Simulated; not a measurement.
## SrSi3Au: computed properties

All numbers below come from an electronic-structure code, DFT PBEsol, scalar-relativistic, plane waves, PAW.

Cutoff 420 eV; k points 12×12×12 on the computed 5-atom cell (Γ-centred); Gaussian smearing, width 0.10 eV; no spin polarisation.

The structure is relaxed at this level of theory with its symmetry kept. Whether it is the stable form of this composition wasn't checked.

Space group I4mm (No. 107). a = 4.405 Å, b = 4.405 Å, c = 9.804 Å, α = 90.00°, β = 90.00°, γ = 90.00°
```
atom site symmetry x y z
  Sr    2a       4mm  0.5000  0.5000  0.4984
  Si    2a       4mm  0.0000  0.0000  0.3788
  Si    4b      2mm.  0.5000  0.0000  0.2561
  Au    2a       4mm  0.5000  0.5000  0.1331
```

```
Space group                                                       : I4mm (No. 107)
Volume per atom                                                   : 19.03 Å³
Formation energy from the elements' standard states (uncorrected) : -0.451 eV/atom
Kohn–Sham band gap                                                : none (metal)
Density of states at the Fermi level                              : 1.34 states/eV per cell
Löwdin character within 0.5 eV of the Fermi level                 : Si 3p 64 %, Si 3s 12 %, unprojected 15 %
Bulk modulus                                                      : 92 GPa
Its pressure derivative                                           : 4.7
Bader charges (e)                                                 : Sr (1 in the cell) 1.32, Si (1 in the cell) -0.15, Si (2 in the cell) 0.09, Au (1 in the cell) -1.36
```

Spin-orbit coupling is left out, which matters for the bands of heavy elements.

Cost: 12 of the runs behind this needed 0.79 to 72 s of wall time each (median 41 s), on 1 to 4 threads of Intel Xeon 6975P-C (Granite Rapids), where recorded. Among them: PBEsol fixed-volume relaxation (7 runs), 35 to 43 s each on 2 threads; PBEsol cell relaxation, 60 s on 2 threads; PBEsol single point, 72 s on 2 threads. This isn't a like-for-like benchmark. Some hosts were shared, and the program was a development build.
